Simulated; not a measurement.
GaBi: a run of the program with trial settings.

```yaml
crystal:
  lattice:
    - [0.0, 3.0336359097, 3.0336359097]
    - [3.0336359097, 0.0, 3.0336359097]
    - [3.0336359097, 3.0336359097, 0.0]
  atoms:
    - { symbol: Ga, position: [0.25, 0.25, 0.25] }
    - { symbol: Bi, position: [0.0, 0.0, 0.0] }
basis:
  ecutwfc: 420
kpoints:
  mp_grid: { grid: [4, 4, 4] }
hamiltonian:
  xc: pbe
scf:
  occupations: { method: methfessel_paxton }
  n_extra_bands: 12
  mixing: { beta: 0.063 }
  max_iter: 77
output:
  forces: true
  stress: true
  eigenvalues: true
```

Command:

```bash
dft run input.yaml --threads 1 --pin off --max-ram 1331MiB --backend cpu --events-out ev --progress --plain --runs-dir out
```

Output, shortened (HF is the Harris–Foulkes energy, dr2 the density residual in eV):

```text
scf.n_extra_bands = 12 over 14 filled bands (N_el = 28.0): the run solves 26 bands
Pseudopotential: Ga, paw, valence charge 13, recommended cutoff 420 eV (normal)
Pseudopotential: Bi, paw, valence charge 15, recommended cutoff 420 eV (normal)
Crystal: 2 atoms, lattice volume = 55.837 Å³
Basis set: ecut = 420 eV, 1067 PW (Γ), exchange–correlation on 60×60×60 points (8 copies of the dense FFT grid, shifted against one another)
Bands: 26, of which v1, the nominal top of the filled ones, is band 14 counted from 1 (13 counted from 0)
Symmetry: 24 space group operations
Space group: F-43m (ITA 216), of the structure as read, at distance tolerance 3.8e-5 Å
k-points: 8 of 64 (time reversal used)
Initial density: superposition of atomic densities, corrected by the library's trained network
SCF iter   1: HF=-16179.024911 eV  Δρ=7.34e-4  dr2=4.06e-4
SCF iter   2: HF=-16179.024859 eV  S|Δr|=    0.00e0  Δρ=7.12e-4  dr2=3.80e-4
SCF iter   3: HF=-16179.024976 eV  S|Δr|=    0.00e0  Δρ=4.10e-4  dr2=1.49e-4
SCF iter   4: HF=-16179.025050 eV  S|Δr|=    0.00e0  Δρ=1.54e-4  dr2=1.16e-5
   ...
SCF iter   7: HF=-16179.025037 eV  S|Δr|=    0.00e0  Δρ=7.59e-5  dr2=2.35e-6
SCF iter   8: HF=-16179.025036 eV  S|Δr|=    0.00e0  Δρ=4.38e-5  dr2=7.75e-7
SCF iter   9: F=-16179.025036 eV  HF=-16179.025036 eV  S|Δr|=    0.00e0  Δρ=1.04e-5  dr2=4.11e-8
SCF 1 converged in 9 iterations: F = -16179.025036 eV  dr2 = 4.11e-8
SCF converged after 9 iterations
Stability not checked: this state was not tested for a lower state beside it, because cold or Methfessel-Paxton smearing, or corrected tetrahedra, fill the levels in a way that the test cannot read (fill_not_monotonic; see scf.lower_state_search)
Free energy (F): -16179.025036 eV
E sigma→0 (E₀):  -16179.024632 eV
Entropy (-TS):   -0.001614 eV (-0.807 meV/atom)
Fermi energy:    9.440157 eV
--- Forces (eV/Å), atoms counted from 1 ---
  atom   1  Ga    -0.00000000    -0.00000000     0.00000000
  atom   2  Bi     0.00000000     0.00000000     0.00000000
--- Stress (GPa, compression-positive) ---
       11.071025       0.000000      -0.000000
       -0.000000      11.071025       0.000000
       -0.000000       0.000000      11.071025
  P = ⅓ Tr σ = 11.0710 GPa (110.710 kbar)
```

Settings here are deliberately varied, not converged.

Cost: of two timed runs behind this (PBE single point; inputs of 2 atoms), the shorter took 2.5 s of wall time and the longer 2.9 s, on one thread (processor not recorded). The program was a development build.
